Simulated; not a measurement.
# A series in space group Pm-3m

All 4 crystals share space group Pm-3m (No. 221) and the same kinds of sites, 2 atoms in the primitive cell. They are database entries and needn't be the stable phases. The set is a selection: crystals with unstable modes on a coarse mesh or in a metal were left out. Cells are relaxed by PAW under the functional.

Quantity: harmonic phonons by finite displacements (no LO-TO term; negative means unstable), on a 2×2×2 q mesh. Level: PBEsol, all-electron LAPW, scalar-relativistic.

```tsv
crystal	cell (conventional)	k mesh	smearing (eV)	highest mode (cm⁻¹)	lowest at X (cm⁻¹)	lowest at M (cm⁻¹)	lowest at R (cm⁻¹)	highest at Γ (cm⁻¹)
LiPd	a = 2.939 Å	12×12×12	0.05	?	?	?	?	?
SrCd	a = 3.981 Å	10×10×10	0.10	119	60.9	34.0	58.2	106
TlCl	a = 3.769 Å	6×6×6	none	166	15.9	3.1	44.4	50.5
YTl	a = 3.735 Å	8×8×8	0.05	169	57.1	43.5	89.5	101
```

Question: What did the calculation give for LiPd?

Answer: highest mode = 454 cm⁻¹, lowest at X = 100 cm⁻¹, lowest at M = 83.5 cm⁻¹, lowest at R = 139 cm⁻¹, highest at Γ = 393 cm⁻¹.

Known limits: responses of metals move with mesh and smearing (LiPd, SrCd, YTl); no spin-orbit coupling on heavy atoms (TlCl, YTl); a very soft zone-boundary mode, near an instability or sensitive to the mesh (TlCl).

Timing: 4 of the runs behind this (PBEsol phonon) took 71 s to 14 min of wall time each, on 1 to 2 threads of various Intel Xeon processors. Launch command of the longest: `dft run input.yaml --threads 1 --pin off --max-ram 3072MiB --backend cpu --events-out ev --progress --plain --runs-dir out`. The hosts were shared with other jobs. The program was a development build.
